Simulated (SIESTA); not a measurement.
Crystal: TiAu.

```xyz
2
Lattice="3.2540 0.0000 0.0000 0.0000 3.2540 0.0000 0.0000 0.0000 3.2540" Properties=species:S:1:pos:R:3 pbc="T T T"
Au    0.0000    0.0000    0.0000
Ti    1.6270    1.6270    1.6270
```

Measurements of this composition are mostly on another form, of space group No. 51.

| Quantity | Value |
| --- | --- |
| Program | SIESTA 5.4.2 |
| Task | relaxation of cell and atoms |
| Functional | LDA |
| Potentials or basis | PseudoDojo 0.4 standard (LDA files) |
| Basis | DZP (energy shift 0.003 Ry; two zetas on semicore shells) |
| Grid cutoff | 800 Ry |
| Energy shift | 0.003 Ry |
| k mesh | 6 × 6 × 6 |
| Occupations | fermi-dirac, width 0.05 eV |
| Spin | no spin polarisation |

At the start: pressure -8.7 GPa; volume 17.23 Å³/atom.

Problem. How do energy, volume and symmetry change on relaxing?

Solution. Over 4 steps the energy falls by 27.2 meV/atom and the volume is 16.28 Å³/atom (-5.5 %); space group Pm-3m (No. 221, to 0.05 Å).

Step by step:
```
step  energy change (eV)  largest force (eV/Å)  pressure (GPa)  volume (Å³)
   1              0.0000                0.0000           -8.68        34.46
   2             -0.0314                0.0000           -5.78        33.77
   3             -0.0544                0.0000            0.21        32.53
   4             -0.0544                0.0000           -0.03        32.57
```

Final structure:
```cif
data_structure
_symmetry_space_group_name_H-M 'P 1'
_symmetry_Int_Tables_number 1
_cell_length_a 3.1935
_cell_length_b 3.1935
_cell_length_c 3.1935
_cell_angle_alpha 90.000
_cell_angle_beta 90.000
_cell_angle_gamma 90.000
_cell_volume 32.57
loop_
_atom_site_label
_atom_site_type_symbol
_atom_site_fract_x
_atom_site_fract_y
_atom_site_fract_z
_atom_site_occupancy
Au1 Au 0.00000 0.00000 0.00000 1
Ti1 Ti 0.50000 0.50000 0.50000 1
```

Caveat: short orbitals over semicore shells can move pressures by several GPa; the basis of atomic orbitals isn't converged, which shifts pressures, moduli and gaps.

Timing: the LDA cell relaxation behind this (2 atoms in its input) took 3.7 min (wall time) on one thread of Intel Xeon Platinum 8375C (Ice Lake). The host was shared, so the time is rough.
